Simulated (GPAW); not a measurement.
Crystal: NbIr.

```
Ir Nb
1.0
     2.85035    0.00000    0.00000
     0.00000    2.85035    0.00000
     0.00000    0.00000    3.86100
Ir Nb
1 1
Direct
  0.00000 0.00000 0.00000
  0.50000 0.50000 0.50000
```

Base run:

* Program: GPAW 26.7.0
* Functional: PBE
* Potentials or basis: GPAW PAW data sets (gpaw-data 1.2.1)
* Cutoff: 600 eV
* Basis: pw
* k mesh: 9 × 9 × 7
* Occupations: fermi-dirac, width 0.05 eV
* Spin: no spin polarisation

Its results: band gap on the k mesh none (metal or under the smearing width); pressure 5.0 GPa.

Problem. After a change of settings the same cell gave: band gap on the k mesh none (metal or under the smearing width); pressure -3.5 GPa. Which change was it?
A. functional from PBE to PW91; potentials or basis from GPAW PAW data sets (gpaw-data 1.2.1) to PAW data sets generated in the run's folder for this functional
B. functional from PBE to r2SCAN
C. functional from PBE to SCAN
D. functional from PBE to RPBE; potentials or basis from GPAW PAW data sets (gpaw-data 1.2.1) to the program's PAW data sets (release 1.2.1) made for this functional

Solution. C.

Caveats: the PAW data sets were made with another functional, which shifts forces and pressure a little (some runs).

Time and hardware: 9 timed runs behind this (inputs of 2 atoms) needed 40 s to 2.6 min of wall time each (median 43 s), on one thread of Arm Neoverse V1. Of these: PBE single point, 41 s; RPBE single point, 43 s; PW91 single point, 49 s; r2SCAN single point, 2.4 min; SCAN single point, 2.6 min. This isn't a like-for-like benchmark. The hosts were shared with other jobs, which can slow a run.
